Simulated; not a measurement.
The same calculation of NaLuO2, space group R-3m as a Python script and as an input file (the DFT code, driven from Python).

The script, `naluo2_scf.py`:
```python
'''Self-consistent field of NaLuO2 at the given structure.'''

from pathlib import Path

import dft as az
import numpy as np

lattice = az.Lattice.of(
    [1.647014, 0.950904, 5.450603],
    [-1.647014, 0.950904, 5.450603],
    [0.0, -1.901808, 5.450603],
)
sites = [
    ('Na', [0.0, 0.0, 0.0]),
    ('Lu', [0.5, 0.5, 0.5]),
    ('O', [0.23628, 0.23628, 0.23628]),
    ('O', [0.76372, 0.76372, 0.76372]),
]
cell = az.Crystal(lattice=lattice)
for symbol, position in sites:
    cell = cell.atom(symbol, position)

# functional, basis and sampling
base = (
    cell.calculation()
    .functional('pbesol')
    .basis(550)
    .kpoints(6, 6, 6, center='gamma')
    .occupations('Fixed')
    .density_of_states(method='smearing', broadening_width=0.2, nscf_kmesh_spacing=0.16)
    .band_table()
    .stress()
    .density()
    .potential()
    .electron_localization_function()
    .output_files(volumetric_format='npy')
)
history = []
out = base.session().plan().execute(on_event=lambda event: history.append(event['data']['dr2_ev']) if event['event'] == 'scf_iter' else None)
r = out.report
print('density residual by iteration (eV):', ' '.join(f'{value:.1e}' for value in history[:40]))

print(f'free energy      {r["free_energy_ev"]:.5f} eV')
print(f'per atom         {r["free_energy_ev"] / len(out.lattice.sites):.5f} eV')
print(f'SCF iterations   {r["n_iterations"]}  (converged: {r["converged"]})')

dos = out.density_of_states()
energy = np.asarray(dos.energies_ev) - dos.fermi_ev
top = min(levels[-1] for levels in r['eigenvalues_ev']) - dos.fermi_ev  # the computed bands end here
total = np.asarray(dos.spin_summed_g_bin_mean_per_ev)
print('E - E_F (eV)   states/eV')
for e in np.arange(-10, min(6, top), 0.5):
    print(f'{e:8.1f} {np.interp(e, energy, total):12.3f}')

# principal values and the von Mises stress of the deviator
principal = np.linalg.eigvalsh(np.array(r['stress_gpa']))
mises = np.sqrt(0.5 * sum((principal[i] - principal[i - 1]) ** 2 for i in range(3)))
print('principal stresses (GPa, compression positive):', np.round(principal, 3))
print(f'mean {principal.mean():.3f} GPa, von Mises {mises:.3f} GPa, PV = {principal.mean() * r["setup"]["cell_volume_ang3"] / 160.21766:.4f} eV')

folder = Path(out.write_results('fields'))
print('densities in e/A^3, potentials in eV, ELF without unit')
for name in sorted(p.name for p in folder.glob('*.npy')):
    field = np.load(folder / name)
    print(f'{name:16s} {str(field.shape):16s} min {field.min():10.4f}  mean {field.mean():10.4f}  max {field.max():10.4f}')

# the stress is positive in compression
print('pressure by term (GPa)')
for term, tensor in r['stress_terms_gpa'].items():
    if np.any(tensor):
        print(f'  {term:28s} {np.trace(np.array(tensor)) / 3:12.3f}')
print(f'  {"total":28s} {np.trace(np.array(r["stress_gpa"])) / 3:12.3f}')
```

```console
$ python naluo2_scf.py
density residual by iteration (eV): 1.0e-01 5.4e-02 2.2e-04 5.0e-05 5.3e-06 2.5e-07 2.0e-08
free energy      -17215.33615 eV
per atom         -4303.83404 eV
SCF iterations   7  (converged: True)
E - E_F (eV)   states/eV
   -10.0        0.000
    -9.5        0.000
    -9.0        0.000
    -8.5        0.000
    -8.0        0.000
    -7.5        0.000
    -7.0        0.000
    -6.5        0.000
    -6.0        0.000
    -5.5        0.000
    -5.0        0.000
    -4.5        0.000
    -4.0        0.422
    -3.5        2.361
    -3.0        2.574
    -2.5        6.923
    -2.0       13.926
    -1.5       14.859
    -1.0        3.101
    -0.5        5.574
     0.0        0.764
     0.5        0.000
     1.0        0.000
     1.5        0.000
     2.0        0.000
     2.5        0.000
     3.0        0.000
     3.5        0.002
     4.0        0.063
     4.5        0.627
     5.0        1.573
     5.5        1.452
principal stresses (GPa, compression positive): [2.186 2.186 2.381]
mean 2.251 GPa, von Mises 0.195 GPa, PV = 0.7196 eV
densities in e/A^3, potentials in eV, ELF without unit
elf.npy          (27, 45, 27)     min     0.0103  mean     0.2980  max     0.8732
rho.npy          (27, 45, 27)     min     0.0239  mean     0.8981  max    45.1886
v_es.npy         (27, 45, 27)     min   -88.1744  mean     5.1432  max    15.0556
v_tot.npy        (27, 45, 27)     min  -120.6337  mean    -5.4252  max     9.0634
pressure by term (GPa)
  kinetic                          1867.275
  hartree                          3851.040
  ewald                           -5658.953
  local_pseudopotential            -391.766
  nonlocal_pseudopotential         -163.828
  augmentation                      884.588
  nlcc                              -83.224
  xc                               -302.888
  augmentation_tail                  -0.005
  scf_correction                     -0.003
  pulay_correction                    0.015
  total                               2.251
```

`input.yaml`:
```yaml
crystal:
  lattice:
    - [1.647014, 0.950904, 5.450603]
    - [-1.647014, 0.950904, 5.450603]
    - [0.0, -1.901808, 5.450603]
  atoms:
    - { symbol: Na, position: [0.0, 0.0, 0.0] }
    - { symbol: Lu, position: [0.5, 0.5, 0.5] }
    - { symbol: O, position: [0.23628, 0.23628, 0.23628] }
    - { symbol: O, position: [0.76372, 0.76372, 0.76372] }
basis:
  ecutwfc: 550.0
kpoints:
  mp_grid: { grid: [6, 6, 6], shift: [0.0, 0.0, 0.0] }
hamiltonian:
  xc: pbesol
scf:
  occupations: { method: fixed }
output:
  write_density: true
  write_potential: true
  volumetric_format: npy
  elf: true
  dos:
    method: { smearing: { sigma: 0.2 } }
    nscf_kmesh: { kspacing: 0.16 }
  stress: true
  eigenvalues: true
```

On the command line:
```console
$ dft run input.yaml --threads 1 --pin off --max-ram 3072MiB --backend cpu --events-out ev --progress --plain --runs-dir out
basis.fft_grid_basis auto: the FFT boxes are laid along the combinations [[1, -1, 0], [0, 1, 0], [0, -1, 1]] of the cell's own vectors, 3.294, 5.773 and 3.294 Å long. The dense box has 27×45×27 points. Along the cell's own vectors, as sized, it would have 45×45×45, 2.78 times as many. Of the 12 symmetry operations that the crystal satisfies within crystal.symmetry.tolerance (time reversal apart; of a slab, those that keep its plane) the dense box along the cell's own vectors carries 12, and the one as laid loses 8 of those. basis.fft_grid_basis: typed keeps the cell's own vectors: state it where this run's energies or levels are differenced outside the engine with another run's, or held beside a run that keeps those vectors. Those combinations have planes normal to reciprocal vector 3, as the cell's own vectors have. Each planar average written beside output.write_density, output.write_potential has a row for each plane of the box: 27. The volumetric files lie along those combinations, not along the cell's own vectors: a cube or XSF file states them, and fields.json those of NumPy files.
Engine: dft, aarch64-unknown-linux-gnu
Pseudopotentials: kind: paw
Pseudopotential: Na, paw, valence charge 9, recommended cutoff 420 eV (normal), Na.paw
Pseudopotential: Lu, paw, valence charge 25, recommended cutoff 420 eV (normal), Lu.paw
Pseudopotential: O, paw, valence charge 6, recommended cutoff 420 eV (normal), O.paw
Functional definition: PBEsol
  exchange = pbesol_x
  correlation = pbesol_c
Crystal: 4 atoms, lattice volume = 51.219 Å³
Basis set: ecut = 550 eV, 1497 PW (Γ), FFT grids on a1−a2, a2, −a2+a3
Bands: 28, of which v1, the nominal top of the filled ones, is band 23 counted from 1 (22 counted from 0)
Symmetry: 12 space group operations
Space group: R-3m (ITA 166), of the structure as read, at distance tolerance 3.7e-5 Å
k-points: 32 of 216
Non-local potential: Na, projectors of the file, l = 0: 3, l = 1: 2, l = 2: 1
Non-local potential: Lu, projectors of the file, l = 0: 3, l = 1: 2, l = 2: 2, l = 3: 3
Non-local potential: O, projectors of the file, l = 0: 2, l = 1: 2, l = 2: 1
PAW form: soft (Blöchl's): semilocal exchange-correlation on the pseudo side does not see the compensation charge
PAW frozen core: Na, regenerated for the run's functional, and the local potential with it (the file was generated under x = pbe(κ = 0.804, μ = 0.2195149727645171), c = pbe(β = 0.06672455060314922))
PAW frozen core: Lu, regenerated for the run's functional, and the local potential with it (the file was generated under x = pbe(κ = 0.804, μ = 0.2195149727645171), c = pbe(β = 0.06672455060314922))
PAW frozen core: O, regenerated for the run's functional, and the local potential with it (the file was generated under x = pbe(κ = 0.804, μ = 0.2195149727645171), c = pbe(β = 0.06672455060314922))
PAW one-centre angular grid: Na, 110 points (default); XC on 64 Gauss nodes
PAW one-centre angular grid: Lu, 590 points (default); XC on 64 Gauss nodes
PAW one-centre angular grid: O, 110 points (default); XC on 64 Gauss nodes
Initial density: superposition of atomic densities (neutral atoms: chi_scale 0, normalization atom), corrected by the library's trained network
Initial wavefunctions: pseudopotential atomic-orbital guess
Functional: x = pbesol(κ = 0.804, μ = 0.12345679012345678), c = pbesol(β = 0.046)
SCF iter   1: F=—  HF=-17215.361100 eV  |F-HF|=—  |Δ(HF+E_count)|=         —  Δρ=1.51e-2  dr2=1.03e-1  ethr=1.77e-3  ⟨swp⟩=4.9  Hψ=3083  notcnv=0  defer=82
preconditioner: auto → none  [insulator: Δε(μ)=3.570 eV  Ē_g=16.383 eV  n_scr=16 (ndim 8)  ℏωp=33.6 eV  f_vac=0.090  ε∞_Penn≈5.2]
SCF iter   2: F=—  HF=-17215.349981 eV  |F-HF|=—  |Δ(HF+E_count)|=   1.11e-2  Δρ=1.14e-2  dr2=5.39e-2  ethr=2.23e-4  ⟨swp⟩=2.6  Hψ=1734  notcnv=0  defer=92
SCF iter   3: F=—  HF=-17215.336146 eV  |F-HF|=—  |Δ(HF+E_count)|=   1.38e-2  Δρ=9.52e-4  dr2=2.23e-4  ethr=1.17e-4  ⟨swp⟩=2.0  Hψ=1409  notcnv=0  defer=92
SCF iter   4: F=—  HF=-17215.336141 eV  |F-HF|=—  |Δ(HF+E_count)|=   4.69e-6  Δρ=4.50e-4  dr2=4.97e-5  ethr=4.84e-7  ⟨swp⟩=2.0  Hψ=1585  notcnv=0  defer=91
SCF iter   5: F=—  HF=-17215.336150 eV  |F-HF|=—  |Δ(HF+E_count)|=   8.97e-6  Δρ=1.74e-4  dr2=5.29e-6  ethr=1.08e-7  ⟨swp⟩=2.0  Hψ=1619  notcnv=0  defer=68
SCF iter   6: F=—  HF=-17215.336154 eV  |F-HF|=—  |Δ(HF+E_count)|=   4.46e-6  Δρ=2.05e-5  dr2=2.48e-7  ethr=1.15e-8  ⟨swp⟩=2.0  Hψ=1280  notcnv=0  defer=66
SCF iter   7: F=-17215.336154 eV  HF=-17215.336154 eV  |F-HF|=9.07e-9  |Δ(HF+E_count)|=   1.54e-7  Δρ=7.63e-6  dr2=1.99e-8  ethr=2.17e-10  ⟨swp⟩=13.9  Hψ=7848  notcnv=0
SCF 1 converged in 7 iterations: F = -17215.336154 eV  dr2 = 1.99e-8
  greatest PAW one-centre occupation: 0.999 electrons in one spin orbital (limit 2), on the Na atom at site 0 (counted from 0), in its partial waves of l = 0
NSCF: frozen V_eff on 288 k-points
SCF converged after 7 iterations
Free energy (F): -17215.336154 eV
Harris-Foulkes:  -17215.336154 eV  (|F-HF|=9.07e-9)
Internal energy: -17215.336154 eV  (E = F + TS)
E sigma→0 (E₀):  -17215.336154 eV
Fermi energy:    9.757956 eV
--- Per-component energies (eV) ---
  E_band       = -139.106796
  E_kinetic    = 895.403529
  E_local      = -8955.201698  (includes V_loc(G=0)·N_el)
  E_nonlocal   = 795.657765
  E_hartree    = 3693.334321
  E_xc         = -404.439001
  E_vxc        = -499.282650  (∫ρ·V_xc dr)
  E_paw        = -7814.198886  (= ΣΔE_a)
  E_vpaw       = 237.654628  (= ΣTr[D̂ρ^β])
  E_aug_tail   = 0.001284  (compensation charges beyond the density's cutoff)
  E_ewald      = -5427.210905
  E_core_change = 1.317437  (= ΣΔE_core)
  E_smearing   = -0.000000  (= −TS)
  E_closure    = -0.000000  (closes the sum)
  Σ components = -17215.336154   (vs F -17215.336154, Δ=0.00e0)
--- Stress (GPa, compression-positive) ---
        2.186137       0.000000       0.000000
        0.000000       2.186137       0.000000
        0.000000       0.000000       2.380843
  P = ⅓ Tr σ = 2.2510 GPa (22.510 kbar)
--- Band table (eV; the first three rows and the last of 32) ---
  k-point 0: bands = ["-43.2973", "-39.5952", "-14.5116", "-13.8119", "-13.8119", "-11.7058", "-11.6464", "-11.6464", "-6.8800", "-5.4585", "5.8796", "7.2371", "7.2371", "7.5274", "7.5623", "7.5623", "7.9905", "8.0707", "8.0707", "8.1612", "9.6095", "9.7580", "9.7580", "13.4400", "16.2115", "16.2115", "17.0274", "18.0332"]
  k-point 1: bands = ["-43.2859", "-39.5933", "-14.4346", "-14.0985", "-13.8580", "-11.7029", "-11.6784", "-11.6525", "-6.5163", "-5.6440", "6.2496", "7.1011", "7.3238", "7.3400", "7.5964", "7.6641", "8.0156", "8.0679", "8.0953", "8.2141", "8.9571", "9.5061", "9.6198", "14.4703", "15.6764", "16.8157", "17.0079", "18.3449"]
  k-point 2: bands = ["-43.2628", "-39.5894", "-14.6192", "-14.2570", "-13.9488", "-11.7410", "-11.6948", "-11.6647", "-6.2266", "-5.6303", "6.3748", "6.9427", "7.4754", "7.5378", "7.6503", "7.7210", "8.0512", "8.0567", "8.1871", "8.2086", "8.2950", "9.2431", "9.2827", "14.7707", "16.2426", "17.3620", "18.1475", "19.2846"]
  k-point 31: bands = ["-43.2973", "-39.5953", "-14.5012", "-13.8119", "-13.8119", "-11.7409", "-11.6465", "-11.6465", "-6.7321", "-5.5962", "6.6359", "7.0131", "7.2846", "7.2846", "7.5462", "7.5462", "7.9839", "8.0702", "8.0702", "8.1612", "8.9066", "9.6984", "9.6984", "15.1155", "15.8207", "16.2799", "16.2799", "17.1889"]
```

What to keep in mind:
- Absolute energies stand on the zero of these potentials, so only differences at equal settings mean something.
- Semilocal gaps usually lie well under measured ones.
- With fixed filling the reported Fermi level is the top filled level among the k-points of the SCF.
- The crystal has a gap of about 3.68 eV on the mesh; any density of states at or just above the Fermi level is the tail of the broadening.
- The fields are valence quantities on the plane-wave grid; their values near the nuclei depend on the potentials.
- This cell is a computed structure, which may not be the phase found in nature.
- The computed bands are complete only to about 7.4 eV above the Fermi level; beyond that the density of states is undercounted.
- Finished in 16 s on 1 thread of Arm Neoverse V1 (shared host), peak memory 0.61 GiB.

(Lines on the test bed's own set-up are left out of the output.)
